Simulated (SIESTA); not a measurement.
The system is ZnSO4.

```
CELL_PARAMETERS angstrom
0.00000 3.87280 3.87280
3.87280 0.00000 3.87280
3.87280 3.87280 0.00000
ATOMIC_POSITIONS crystal
Zn 0.75000 0.75000 0.75000
S 0.00000 0.00000 0.00000
O 0.32488 0.89171 0.89171
O 0.89171 0.32488 0.89171
O 0.89171 0.89171 0.89171
O 0.89171 0.89171 0.32488
```

The cell comes from a database or a generator and needn't be the stable form of this composition.

Base run:

* Program: SIESTA 5.4.2
* Functional: LDA
* Potentials or basis: PseudoDojo 0.4 standard (LDA files)
* Basis: DZP (energy shift 0.003 Ry; two zetas on semicore shells)
* Grid cutoff: 800 Ry
* Energy shift: 0.003 Ry
* k mesh: 6 × 6 × 6
* Occupations: fermi-dirac, width 0.05 eV
* Spin: no spin polarisation

Its results: band gap on the k mesh 5.03 eV, direct; pressure 2.3 GPa; largest force 1.752 eV/Å.

Problem. The run is repeated on the same cell with these changes: functional from LDA to PBEsol; potentials or basis from PseudoDojo 0.4 standard (LDA files) to PseudoDojo 0.4 standard (PBEsol files). What comes out?

Solution. Band gap on the k mesh 5.10 eV, direct; pressure 5.4 GPa; largest force 1.995 eV/Å.

Caveats: short orbitals over semicore shells can move pressures by several GPa; the valence orbitals were made in a potential fitted to the semicore shell under them, which widens gaps by tenths of an eV or more; the basis of atomic orbitals isn't converged, which shifts pressures, moduli and gaps; forces of over 1 eV/Å show positions far from the minimum, so gaps and moduli don't describe the material at rest.

Wall times with 6 atoms in the input: LDA band structure, 37 s; PBEsol band structure, 41 s. They ran on one thread of Arm Neoverse V1. Launch command of the longer: `siesta ZnSO4.fdf > ZnSO4.out 2>&1`. The times give a sense of scale, and aren't a controlled comparison. The hosts were shared with other jobs.
